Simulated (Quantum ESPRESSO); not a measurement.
**NbB2 under changes of volume**

One of the cells (9.089 Å³/atom); the others are scaled copies at fixed shape and fractional positions:

```
CELL_PARAMETERS angstrom
3.08600 0.00000 0.00000
-1.54300 2.67255 0.00000
0.00000 0.00000 3.30600
ATOMIC_POSITIONS crystal
Nb 0.00000 0.00000 0.00000
B 0.66667 0.33333 0.50000
B 0.33333 0.66667 0.50000
```

* Program: Quantum ESPRESSO 7.5
* Functional: PBE
* Potentials or basis: PseudoDojo 0.4.1 SR PBE standard
* Cutoff: 1116 eV
* Density cutoff: 4463 eV
* k mesh: 10 × 10 × 8
* Occupations: fermi-dirac, width 0.05 eV
* Spin: no spin polarisation

```csv
volume (Å³/atom),energy over the lowest point (meV/atom),pressure (GPa)
8.543,61.14,28.3
8.725,33.66,20.3
8.907,14.84,13.0
9.089,?,?
9.271,0.00,0.5
9.452,2.59,-4.9
9.634,11.02,-9.9
```

Problem. What does the run at 9.089 Å³/atom give?

Solution. Energy over the lowest point 3.86 meV/atom; pressure 6.4 GPa.

Worked out: A Birch-Murnaghan fit of order 3 (a polynomial in V^(-2/3)) to the other rows has its minimum at 9.29 Å³/atom with B0 = V·E''(V) = 288 GPa and B' = 3.9 at fixed shape and positions, which overstates the stiffness. It gives 3.86 meV/atom at 9.089 Å³/atom, against the run's 3.86, and -dE/dV = 6.4 GPa, against 6.4.

Energies are extrapolated to zero smearing.

Timing: 7 timed runs behind this (PBE single point; inputs of 3 atoms) took 21 to 24 s of wall time each (median 23 s), on one thread of Intel Xeon at 2.6 GHz (Ice Lake). Launch command: `OMP_NUM_THREADS=1 pw.x -in pw.in > pw.out`. The hosts were shared, so the times are rough.
